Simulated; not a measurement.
## Formation energy of EuZn2Sb2

The computed numbers are results of r²SCAN, scalar-relativistic (collinear spin) in a plane-wave PAW code at 500 eV, 8×8×4 k-mesh, Gaussian smearing of 0.05 eV; PAW files: the program's generated set soft_2.

The chain of runs began from a structure of the Materials Project database, expanded in volume; all values here are this work's own. Such entries can be computed or ordered models and not known phases.

Symmetry: P-3m1, No. 164, trigonal system. Conventional cell: a = 4.508 Å, b = 4.508 Å, c = 7.500 Å, α = 90.00°, β = 90.00°, γ = 120.00°. Eu (site symmetry -3m) has 6 Sb at 3.28 Å and 6 Zn at 3.77 Å as nearest neighbours. Around Sb (site symmetry 3m) lie 4 Zn at 2.70 to 2.78 Å. Zn (site symmetry 3m) is surrounded by 4 Sb at 2.70 to 2.78 Å. (Shells end 15 % past the nearest neighbour.)

The elements were computed in their standard states with the same datasets, cutoff and functional. The compound's run is ferromagnetic, with site spin moments Eu 6.89 μB. Absolute energies hang on the potentials; compare differences alone.

Energy of the relaxed cell (5 atoms, smearing extrapolated to zero): -28432.810 eV. Elements, in eV/atom: Eu -8780.168, Sb -6499.126, Zn -3325.674.

Q: What is the formation energy?

A: [-28432.810 − (1 × -8780.168 + 2 × -6499.126 + 2 × -3325.674)] / 5 = -0.61 eV/atom, or -59 kJ per mole of atoms.

The value is for 0 K, without zero-point energy. A negative value shows stability against the elements alone, not against other compounds or structures.

Bader charges against formal ones: Eu +1.34 (+2), Sb −1.03 (−3), Zn +0.36 (+2). The cations give up 34 % of the formal charge; Bader charges stay under formal ones because the anions' density reaches into the cations' basins, the more so the higher the formal charge and the softer the anion.

Formal charges Eu²⁺, Sb³⁻, Zn²⁺ leave Eu²⁺ with an open 4f⁷ shell. The run still finds no gap: within 0.1 eV of the Fermi level the projected states are 58 % Eu 4f, 21 % Sb 5p.

Without a U the 4f levels of Eu lie too near the Fermi level, so their share of the states there, and what hangs on it, is overstated. These numbers lack spin–orbit coupling. The run wasn't fully tested for a lower electronic state. Site moments are of spin, integrated over atomic spheres. No antiparallel order was tried.

Timing: the run behind this (5 atoms in its input, 3 SCF iterations) took 76 s of wall time on 4 threads of Arm Neoverse V2, with a peak memory of 1.6 GiB. Command: `dft run input.yaml --threads 4 --pin off --max-ram 7168MiB --backend cpu --events-out ev --progress --plain --runs-dir out`. The host was shared, so the time is rough. The program was a development build.
